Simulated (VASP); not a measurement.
Write the native input for VASP 6.6.1 that does the following.

```
Task                   : single point
Functional             : PBE
Potentials or basis    : VASP PAW PBE potentials, release 64 (Al, As)
Cutoff                 : 520 eV
k mesh                 : 9 × 9 × 4
Occupations            : gaussian, width 0.05 eV
Spin                   : no spin polarisation
Dipole correction      : no
Further INCAR settings : ALGO = Fast; EDIFF = 1e-07; NBANDS = 16
```

The structure of AlAs lies in POSCAR:

```
AlAs
1.0
    3.6822025278      0.0000000000      0.0000000000
   -1.8411012639      3.1888809310      0.0000000000
    0.0000000000      0.0000000000      6.8409172000
Al As
2 2
Direct
    0.3333333333      0.6666666667      0.0006830000
    0.6666666667      0.3333333333      0.5006830000
    0.3333333333      0.6666666667      0.3753170000
    0.6666666667      0.3333333333      0.8753170000
```

Measurements of this composition are mostly on another form, of space group No. 216.

The cell isn't the ideal one: strain -0.080 along x and y, +0.040 along z, atoms carried along.

These files were run (other wordings do the same):

INCAR

```
ALGO = Fast ; EDIFF = 1E-7
ENCUT = 520 ; GGA = PE
ISIF = 2 ; ISMEAR = 0
LASPH = T ; LCHARG = T
LELF = T ; LREAL = F
LVHAR = T ; LWAVE = F
NBANDS = 16 ; NELM = 60
PREC = Accurate ; SIGMA = 0.05
```

KPOINTS

```
k-points
0
Gamma
  9 9 4
```

Potentials or basis: VASP PAW PBE potentials, release 64 (Al, As).

Run with:

```bash
$ cat potpaw_PBE.64/Al/POTCAR potpaw_PBE.64/As/POTCAR > POTCAR
$ mpirun -np 1 vasp_std > vasp.out
```

It gave:

- Pressure: 17.0 GPa
- Largest force: 1.478 eV/Å
- Band gap on the k mesh: 1.43 eV, indirect (least direct gap 1.47 eV)

Caveat: so large a pressure means that the cell lies far from this level's equilibrium, or that cutoff or potentials fall short; an odd mesh through Γ misses points on the zone boundary, where band edges often lie; forces of over 1 eV/Å show positions far from the minimum, so gaps and moduli don't describe the material at rest.

Wall time 54 s on 1 thread of AMD EPYC 7R13 Processor (Zen 3) (shared host), peak memory 0.17 GiB.
